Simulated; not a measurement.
## What DFT gives for CaBe₂Ge₂

```xyz
10
Lattice="4.0243 0.0000 0.0000 0.0000 4.0243 0.0000 0.0000 0.0000 9.9306" Properties=species:S:1:pos:R:3 pbc="T T T"
Ge    1.0061    1.0061    3.6545
Ge    3.0182    3.0182    6.2761
Ca    1.0061    1.0061    7.4380
Ca    3.0182    3.0182    2.4926
Be    1.0061    1.0061    1.0725
Be    3.0182    3.0182    8.8581
Ge    3.0182    1.0061    0.0000
Ge    1.0061    3.0182    0.0000
Be    3.0182    1.0061    4.9653
Be    1.0061    3.0182    4.9653
```

The numbers come from plane-wave PAW DFT: PBE, no spin polarisation, 420 eV, 8×8×4 Γ-centred k points, fermi-dirac occupations (width 0.1 eV). Nothing was relaxed.

Electronic structure: It is a metal, with about 2 states/eV a cell as the mean within 0.25 eV of the Fermi level.
Charges: Bader charges in e: Ca +1.33, Be +1.26, Ge -2.32 to -1.52. In the mean Ca gives up most and Ge takes most.
Forces: The largest is on Be5 (and as large on other atoms): 2.01 eV/Å, components (0.00, 0.00, 2.01). It makes 118° with the line to a nearest neighbour, Ge7 at 2.28 Å.
Formation energy: -0.20 eV an atom against the elements' usual phases (free molecules for gases, crystals otherwise, with no correction for O₂ or N₂), so it is bound against them; other compounds may still compete. Relaxing would lower it.

Origin: a database entry at a rescaled volume. Caveats: forces this large suggest misplaced atoms in the database entry; atoms or cell far from equilibrium.

Cost: the run behind this (10 atoms in its input) took 2.8 min on one thread (processor not recorded). The program was a development build.
